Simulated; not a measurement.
A relaxation computed with an electronic-structure code, from input to last step.

```yaml
crystal:
  lattice:
    - [-5.0794255098, 0.0, -5.4552194285]
    - [-5.0865818156, 0.0, 5.45557693]
    - [5.0830036627, 6.3021119225, -0.0001787507]
  atoms:
    - { symbol: Al, position: [0.291263833, 0.458563073, 0.25] }
    - { symbol: Al, position: [0.541263833, 0.708563073, 0.75] }
    - { symbol: Al, position: [0.791263833, 0.958563073, 0.25], spin: 0.083 }
    - { symbol: Al, position: [0.041263833, 0.208563073, 0.75] }
    - { symbol: Al, position: [0.2071564839, 0.0421907957, 0.25], spin: 0.083 }
    - { symbol: Al, position: [0.4571564839, 0.2921907957, 0.75] }
    - { symbol: Al, position: [0.7071564839, 0.5421907957, 0.25] }
    - { symbol: Al, position: [0.9571564839, 0.7921907957, 0.75] }
    - { symbol: Al, position: [0.5837856712, 0.9152693642, 0.5], spin: 0.083 }
    - { symbol: Al, position: [0.8337856712, 0.1652693642, 0.0] }
    - { symbol: Al, position: [0.0837856712, 0.4152693642, 0.5] }
    - { symbol: Al, position: [0.3337856712, 0.6652693642, 0.0], spin: 0.083 }
    - { symbol: Ga, position: [0.9171859205, 0.5834062433, 0.0] }
    - { symbol: Ga, position: [0.1671859205, 0.8334062433, 0.5] }
    - { symbol: Ga, position: [0.4171859205, 0.0834062433, 0.0], spin: 0.083 }
    - { symbol: Ga, position: [0.6671859205, 0.3334062433, 0.5], spin: 0.083 }
    - { symbol: "N", position: [0.3618152701, 0.028088612, 0.5], spin: 0.083 }
    - { symbol: "N", position: [0.6118152701, 0.278088612, 0.0] }
    - { symbol: "N", position: [0.8618152701, 0.528088612, 0.5] }
    - { symbol: "N", position: [0.1118152701, 0.778088612, 0.0], spin: 0.083 }
    - { symbol: "N", position: [0.4800013091, 0.6471696558, 0.25] }
    - { symbol: "N", position: [0.7300013091, 0.8971696558, 0.75] }
    - { symbol: "N", position: [0.9800013091, 0.1471696558, 0.25] }
    - { symbol: "N", position: [0.2300013091, 0.3971696558, 0.75] }
    - { symbol: "N", position: [0.8914651529, 0.7326993067, 0.25] }
    - { symbol: "N", position: [0.1414651529, 0.9826993067, 0.75] }
    - { symbol: "N", position: [0.3914651529, 0.2326993067, 0.25], spin: 0.083 }
    - { symbol: "N", position: [0.6414651529, 0.4826993067, 0.75] }
    - { symbol: "N", position: [0.0255263592, 0.3508139493, 0.0] }
    - { symbol: "N", position: [0.2755263592, 0.6008139493, 0.5] }
    - { symbol: "N", position: [0.5255263592, 0.8508139493, 0.0], spin: 0.083 }
    - { symbol: "N", position: [0.7755263592, 0.1008139493, 0.5], spin: 0.083 }
    - { symbol: H, position: [0.4791666667, 0.9791666667, 0.25], spin: 0.083 }
  host:
    lattice:
      - [5.0830036627, 0.0, -0.0001787507]
      - [0.0, 3.1510559613, 0.0]
      - [-0.0035781529, 0.0, 5.4553981792]
    atoms:
      - { symbol: Al, position: [0.500173094, 0.5, 0.16729924] }
      - { symbol: Al, position: [0.0006527204, 0.5, 0.8350343118] }
      - { symbol: Al, position: [0.0009449646, 0.0, 0.3314836929] }
      - { symbol: Ga, position: [0.4994078362, 0.0, 0.6662203228] }
      - { symbol: "N", position: [0.1100961179, 0.0, 0.6662733419] }
      - { symbol: "N", position: [0.1228290351, 0.5, 0.1671683467] }
      - { symbol: "N", position: [0.6258355403, 0.5, 0.8412341538] }
      - { symbol: "N", position: [0.6236596915, 0.0, 0.3252875901] }
basis:
  ecutwfc: 420
  xc_grid: 2
kpoints:
  mp_grid: { grid: [2, 2, 2], shift: [0.5, 0.5, 0.5] }
hamiltonian:
  xc: pbe
scf:
  occupations: { method: gaussian, width: 0.01 }
output:
  forces: true
  stress: false
  eigenvalues: true
  populations: true
  charged_corrections:
    defect_position: [0.47916667, 0.97916667, 0.25]
    epsilon: [[10.1413, 0.0, -0.0057], [0.0, 8.7777, 0.0], [-0.0057, 0.0, 8.8157]]
magnetization:
  spin_polarized: true
relax:
  adjacent_minimum: "off"
  f_tol: 0.025
  max_steps: 45
```

```bash
dft run input.yaml --threads 4 --pin off --max-ram 10240MiB --backend cpu --events-out ev --progress --plain --runs-dir out
```

Level of theory: DFT PBE, scalar-relativistic, plane waves, PAW.

The cell holds a point defect: H interstitial, neutral.

Of 4 frames 4 are shown, positions in Å and forces in eV/Å; the SCF threshold varies from step to step.

```xyz
33
Lattice="-5.0794 0.0000 -5.4552 -5.0866 0.0000 5.4556 5.0830 6.3021 -0.0002" Properties=species:S:1:pos:R:3:forces:R:3 pbc="T T T" step=1 free_energy_over_end_meV_per_atom=4.94
Al   -2.5412    1.5755    0.9128   -0.1503    0.0000    0.1223
Al   -2.5412    4.7266    0.9128   -0.0809   -0.1426   -0.0736
Al   -7.6242    1.5755    0.9130   -0.0798    0.0000   -0.1738
Al    2.5418    4.7266    0.9126   -0.0809    0.1426   -0.0736
Al    0.0039    1.5755   -0.9000    0.0227    0.0000   -0.4582
Al    0.0039    4.7266   -0.9000    0.0578   -0.0542   -0.0263
Al   -5.0791    1.5755   -0.8998    0.0437    0.0000    0.0678
Al   -5.0791    4.7266   -0.8998    0.0578    0.0542   -0.0263
Al   -5.0794    3.1511    1.8086    0.0376   -0.4000    0.2282
Al   -5.0758    0.0000   -3.6468   -0.0028   -0.0136   -0.0015
Al    0.0036    3.1511    1.8084   -0.0028    0.0136   -0.0015
Al   -5.0794    0.0000    1.8086    0.0376    0.4000    0.2282
Ga   -7.6263    0.0000   -1.8206   -0.0897   -0.0039    0.0058
Ga   -2.5469    3.1511    3.6346   -0.0897    0.0039    0.0058
Ga   -2.5433    0.0000   -1.8208   -0.1460   -0.1809    0.1255
Ga   -2.5433    3.1511   -1.8208   -0.1460    0.1809    0.1255
N     0.5608    3.1511   -1.8206    0.3030    0.3904    0.2251
N    -4.5222    0.0000   -1.8205    0.0182    0.0194   -0.0259
N    -4.5222    3.1511   -1.8205    0.0182   -0.0194   -0.0259
N    -4.5258    0.0000    3.6349    0.3030   -0.3904    0.2251
N    -4.4593    1.5755    0.9121    0.2915    0.0000   -0.4354
N    -4.4593    4.7266    0.9121   -0.0180    0.0113    0.0121
N    -4.4557    1.5755   -4.5433    0.0204    0.0000    0.0365
N     0.6237    4.7266    0.9119   -0.0180   -0.0113    0.0121
N    -6.9843    1.5755   -0.8659    0.0097    0.0000    0.0298
N    -1.9049    4.7266    4.5893    0.0347    0.0274    0.0087
N    -1.9013    1.5755   -0.8661   -0.3241    0.0000    0.4349
N    -1.9013    4.7266   -0.8661    0.0347   -0.0274    0.0087
N    -1.9141    0.0000    1.7746    0.0364   -0.0155   -0.0145
N    -1.9141    3.1511    1.7746    0.0364    0.0155   -0.0145
N    -6.9971    0.0000    1.7748   -0.3952   -0.4327   -0.2529
N    -1.9105    3.1511   -3.6808   -0.3952    0.4327   -0.2529
H    -6.1438    1.5755    2.7279    0.6559    0.0000   -0.0457
33
Lattice="-5.0794 0.0000 -5.4552 -5.0866 0.0000 5.4556 5.0830 6.3021 -0.0002" Properties=species:S:1:pos:R:3:forces:R:3 pbc="T T T" step=2 free_energy_over_end_meV_per_atom=0.52
Al   -2.5469    1.5755    0.9249    0.0187    0.0000    0.0158
Al   -2.5573    4.7091    0.9065    0.0071   -0.0089    0.0407
Al   -7.6347    1.5755    0.9082   -0.0929    0.0000   -0.0545
Al    2.5257    4.7441    0.9064    0.0071    0.0089    0.0407
Al   -0.0014    1.5755   -0.9186   -0.0270    0.0000   -0.0659
Al    0.0021    4.7349   -0.8945   -0.0132   -0.0103    0.0106
Al   -5.0815    1.5755   -0.9047    0.0179    0.0000    0.0069
Al   -5.0809    4.7183   -0.8943   -0.0132    0.0103    0.0106
Al   -5.0921    3.1342    1.8221   -0.0212   -0.0548    0.0286
Al   -5.0778   -0.0019   -3.6524   -0.0009   -0.0057   -0.0094
Al    0.0016    3.1530    1.8028   -0.0009    0.0057   -0.0094
Al   -5.0921    0.0169    1.8221   -0.0212    0.0548    0.0286
Ga   -7.6235   -0.0027   -1.8168   -0.0056   -0.0013   -0.0154
Ga   -2.5440    3.1538    3.6384   -0.0056    0.0013   -0.0154
Ga   -2.5523   -0.0029   -1.8195   -0.0775   -0.0299    0.0027
Ga   -2.5523    3.1539   -1.8195   -0.0775    0.0299    0.0027
N     0.5705    3.1664   -1.8102    0.1636    0.1969    0.1275
N    -4.5276    0.0017   -1.8256   -0.0076    0.0014    0.0292
N    -4.5276    3.1494   -1.8256   -0.0076   -0.0014    0.0292
N    -4.5160   -0.0154    3.6453    0.1636   -0.1969    0.1275
N    -4.4578    1.5755    0.9006    0.2105    0.0000   -0.2444
N    -4.4737    4.7112    0.9204    0.0601    0.0462   -0.0693
N    -4.4656    1.5755   -4.5554    0.0349    0.0000    0.0585
N     0.6093    4.7420    0.9203    0.0601   -0.0462   -0.0693
N    -6.9856    1.5755   -0.8656    0.0104    0.0000    0.0147
N    -1.9058    4.7304    4.5904   -0.0142    0.0262    0.0006
N    -1.9152    1.5755   -0.8543   -0.1200    0.0000    0.0539
N    -1.9022    4.7228   -0.8650   -0.0142   -0.0262    0.0006
N    -1.9145    0.0017    1.7788   -0.0322    0.0087   -0.0162
N    -1.9145    3.1494    1.7788   -0.0322   -0.0087   -0.0162
N    -7.0204   -0.0152    1.7650   -0.1454   -0.0605   -0.0256
N    -1.9338    3.1663   -3.6906   -0.1454    0.0605   -0.0256
H    -5.9491    1.5755    2.7132    0.1216    0.0000    0.0071
33
Lattice="-5.0794 0.0000 -5.4552 -5.0866 0.0000 5.4556 5.0830 6.3021 -0.0002" Properties=species:S:1:pos:R:3:forces:R:3 pbc="T T T" step=3 free_energy_over_end_meV_per_atom=0.03
Al   -2.5392    1.5755    0.9242    0.0006    0.0000    0.0034
Al   -2.5591    4.7069    0.9086   -0.0015    0.0036    0.0174
Al   -7.6443    1.5755    0.9053   -0.0364    0.0000   -0.0155
Al    2.5239    4.7462    0.9084   -0.0015   -0.0036    0.0174
Al   -0.0026    1.5755   -0.9249   -0.0221    0.0000   -0.0005
Al   -0.0024    4.7374   -0.8908   -0.0008   -0.0206    0.0054
Al   -5.0828    1.5755   -0.9077    0.0064    0.0000    0.0204
Al   -5.0854    4.7157   -0.8906   -0.0008    0.0206    0.0054
Al   -5.0930    3.1287    1.8248   -0.0079    0.0152   -0.0075
Al   -5.0792   -0.0042   -3.6546   -0.0025   -0.0106   -0.0050
Al    0.0002    3.1553    1.8007   -0.0025    0.0106   -0.0050
Al   -5.0930    0.0224    1.8248   -0.0079   -0.0152   -0.0075
Ga   -7.6179   -0.0049   -1.8158   -0.0140    0.0046   -0.0112
Ga   -2.5385    3.1559    3.6394   -0.0140   -0.0046   -0.0112
Ga   -2.5628   -0.0035   -1.8203   -0.0173    0.0007   -0.0020
Ga   -2.5628    3.1545   -1.8203   -0.0173   -0.0007   -0.0020
N     0.5800    3.1764   -1.8040    0.0385    0.0446    0.0342
N    -4.5355    0.0010   -1.8261    0.0097    0.0099    0.0069
N    -4.5355    3.1501   -1.8261    0.0097   -0.0099    0.0069
N    -4.5066   -0.0254    3.6515    0.0385   -0.0446    0.0342
N    -4.4451    1.5755    0.8891    0.0355    0.0000   -0.0631
N    -4.4735    4.7082    0.9203    0.0058    0.0293   -0.0286
N    -4.4720    1.5755   -4.5568    0.0273    0.0000    0.0332
N     0.6095    4.7450    0.9202    0.0058   -0.0293   -0.0286
N    -6.9858    1.5755   -0.8646    0.0053    0.0000    0.0154
N    -1.9096    4.7349    4.5922    0.0184    0.0077   -0.0078
N    -1.9214    1.5755   -0.8573   -0.0125    0.0000   -0.0179
N    -1.9060    4.7183   -0.8632    0.0184   -0.0077   -0.0078
N    -1.9146    0.0016    1.7789   -0.0113    0.0027   -0.0031
N    -1.9146    3.1494    1.7789   -0.0113   -0.0027   -0.0031
N    -7.0291   -0.0152    1.7641   -0.0300   -0.0013    0.0096
N    -1.9425    3.1663   -3.6915   -0.0300    0.0013    0.0096
H    -5.8959    1.5755    2.7146    0.0216    0.0000    0.0080
33
Lattice="-5.0794 0.0000 -5.4552 -5.0866 0.0000 5.4556 5.0830 6.3021 -0.0002" Properties=species:S:1:pos:R:3:forces:R:3 pbc="T T T" step=4 free_energy_over_end_meV_per_atom=0.00
Al   -2.5383    1.5755    0.9227   -0.0024    0.0000    0.0017
Al   -2.5596    4.7077    0.9089    0.0032    0.0058    0.0034
Al   -7.6477    1.5755    0.9052   -0.0026    0.0000    0.0011
Al    2.5234    4.7455    0.9087    0.0032   -0.0058    0.0034
Al   -0.0030    1.5755   -0.9247   -0.0123    0.0000   -0.0008
Al   -0.0026    4.7366   -0.8906   -0.0059   -0.0040    0.0007
Al   -5.0834    1.5755   -0.9072   -0.0004    0.0000    0.0071
Al   -5.0856    4.7165   -0.8905   -0.0059    0.0040    0.0007
Al   -5.0931    3.1298    1.8241   -0.0077    0.0009   -0.0037
Al   -5.0806   -0.0046   -3.6541    0.0014   -0.0021   -0.0008
Al   -0.0012    3.1557    1.8011    0.0014    0.0021   -0.0008
Al   -5.0931    0.0212    1.8241   -0.0077   -0.0009   -0.0037
Ga   -7.6169   -0.0049   -1.8159   -0.0085    0.0027   -0.0038
Ga   -2.5374    3.1560    3.6393   -0.0085   -0.0027   -0.0038
Ga   -2.5650   -0.0038   -1.8203   -0.0013    0.0055   -0.0056
Ga   -2.5650    3.1548   -1.8203   -0.0013   -0.0055   -0.0056
N     0.5825    3.1784   -1.8028    0.0089    0.0058    0.0028
N    -4.5368    0.0011   -1.8254    0.0041    0.0009   -0.0018
N    -4.5368    3.1499   -1.8254    0.0041   -0.0009   -0.0018
N    -4.5041   -0.0274    3.6528    0.0089   -0.0058    0.0028
N    -4.4430    1.5755    0.8861    0.0015    0.0000   -0.0066
N    -4.4736    4.7104    0.9188   -0.0026   -0.0024    0.0023
N    -4.4734    1.5755   -4.5544    0.0053    0.0000   -0.0010
N     0.6094    4.7427    0.9186   -0.0026    0.0024    0.0023
N    -6.9862    1.5755   -0.8632    0.0002    0.0000    0.0019
N    -1.9090    4.7356    4.5919    0.0053    0.0036    0.0006
N    -1.9223    1.5755   -0.8594    0.0069    0.0000   -0.0042
N    -1.9055    4.7176   -0.8635    0.0053   -0.0036    0.0006
N    -1.9160    0.0015    1.7783    0.0001    0.0007    0.0007
N    -1.9160    3.1495    1.7783    0.0001   -0.0007    0.0007
N    -7.0313   -0.0146    1.7646    0.0050   -0.0027    0.0049
N    -1.9447    3.1657   -3.6909    0.0050    0.0027    0.0049
H    -5.8812    1.5755    2.7167   -0.0001    0.0000    0.0015
```

It took 31 s on 4 threads of Intel(R) Xeon(R) Platinum 8375C CPU @ 2.90GHz (Ice Lake) (shared host), peak memory 1.2 GiB.